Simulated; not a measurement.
Bicrystals of relaxed bulk VN (Fm-3m, 8.72 Å³/atom, gap on the mesh 0.00 eV): one grain is mirrored in the boundary plane and shifted (fractions of the plane's cell), where said the two species change places in it, close atoms are joined, tilt boundaries are opened by 0.15 Å, then atoms and the cell's height are relaxed. Energies are the mean of the cell's two boundaries over the bulk on a matched mesh; other shifts may lie lower.

These are results of DFT PBE, scalar-relativistic, plane waves, PAW, not measurements.

Cutoff 420 eV; k points 12×12×2 on the computed 24-atom cell (Γ-centred); Gaussian smearing, width 0.10 eV; no spin polarisation.

Start (Σ3 (111), mirror on a plane, shift [0, 0]):

```yaml
crystal:
  lattice:
    - [2.91086, 0.00000, 0.00000]
    - [-1.45543, 2.52088, 0.00000]
    - [0.00000, 0.00000, 28.52053]
  atoms:
    - { symbol: V, position: [0.00000, 0.00000, 0.00000] }
    - { symbol: N, position: [0.00000, 0.00000, 0.12500] }
    - { symbol: V, position: [0.33333, 0.66667, 0.08333] }
    - { symbol: N, position: [0.66667, 0.33333, 0.04167] }
    - { symbol: V, position: [0.66667, 0.33333, 0.16667] }
    - { symbol: N, position: [0.33333, 0.66667, 0.20833] }
    - { symbol: V, position: [0.00000, 0.00000, 0.25000] }
    - { symbol: N, position: [0.00000, 0.00000, 0.37500] }
    - { symbol: V, position: [0.33333, 0.66667, 0.33333] }
    - { symbol: N, position: [0.66667, 0.33333, 0.29167] }
    - { symbol: V, position: [0.66667, 0.33333, 0.41667] }
    - { symbol: N, position: [0.33333, 0.66667, 0.45833] }
    - { symbol: N, position: [0.00000, 0.00000, 0.87500] }
    - { symbol: V, position: [0.33333, 0.66667, 0.91667] }
    - { symbol: N, position: [0.66667, 0.33333, 0.95833] }
    - { symbol: V, position: [0.66667, 0.33333, 0.83333] }
    - { symbol: N, position: [0.33333, 0.66667, 0.79167] }
    - { symbol: V, position: [0.00000, 0.00000, 0.75000] }
    - { symbol: N, position: [0.00000, 0.00000, 0.62500] }
    - { symbol: V, position: [0.33333, 0.66667, 0.66667] }
    - { symbol: N, position: [0.66667, 0.33333, 0.70833] }
    - { symbol: V, position: [0.66667, 0.33333, 0.58333] }
    - { symbol: N, position: [0.33333, 0.66667, 0.54167] }
    - { symbol: V, position: [0.00000, 0.00000, 0.50000] }
```

Q: Relax it.

A: The free energy falls by 13 meV/atom.

* boundary energy (mJ/m²): -4
* boundary energy on a denser mesh (mJ/m²): -1
* excess width (Å): 0.11
* gap on the mesh (eV): 0
* denser mesh: 21×21×4

Relaxed structure:
```yaml
crystal:
  lattice:
    - [2.91086, 0.00000, 0.00000]
    - [-1.45543, 2.52088, 0.00000]
    - [0.00000, 0.00000, 28.74707]
  atoms:
    - { symbol: V, position: [0.00000, 0.00000, 0.00000] }
    - { symbol: N, position: [0.00000, 0.00000, 0.12603] }
    - { symbol: V, position: [0.33333, 0.66667, 0.08743] }
    - { symbol: N, position: [0.66667, 0.33333, 0.04313] }
    - { symbol: V, position: [0.66667, 0.33333, 0.16648] }
    - { symbol: N, position: [0.33333, 0.66667, 0.20841] }
    - { symbol: V, position: [0.00000, 0.00000, 0.25000] }
    - { symbol: N, position: [0.00000, 0.00000, 0.37397] }
    - { symbol: V, position: [0.33333, 0.66667, 0.33352] }
    - { symbol: N, position: [0.66667, 0.33333, 0.29159] }
    - { symbol: V, position: [0.66667, 0.33333, 0.41257] }
    - { symbol: N, position: [0.33333, 0.66667, 0.45687] }
    - { symbol: N, position: [0.00000, 0.00000, 0.87397] }
    - { symbol: V, position: [0.33333, 0.66667, 0.91257] }
    - { symbol: N, position: [0.66667, 0.33333, 0.95687] }
    - { symbol: V, position: [0.66667, 0.33333, 0.83352] }
    - { symbol: N, position: [0.33333, 0.66667, 0.79159] }
    - { symbol: V, position: [0.00000, 0.00000, 0.75000] }
    - { symbol: N, position: [0.00000, 0.00000, 0.62603] }
    - { symbol: V, position: [0.33333, 0.66667, 0.66648] }
    - { symbol: N, position: [0.66667, 0.33333, 0.70841] }
    - { symbol: V, position: [0.66667, 0.33333, 0.58743] }
    - { symbol: N, position: [0.33333, 0.66667, 0.54313] }
    - { symbol: V, position: [0.00000, 0.00000, 0.50000] }
```

Small energy differences in metals hang on the k mesh (about 10 mJ/m² or 1 to 2 meV/atom on the mesh of the relaxation).

The run took 3.4 min on 2 threads of Intel(R) Xeon(R) 6975P-C (Granite Rapids), on a shared host, peak memory 1.2 GiB.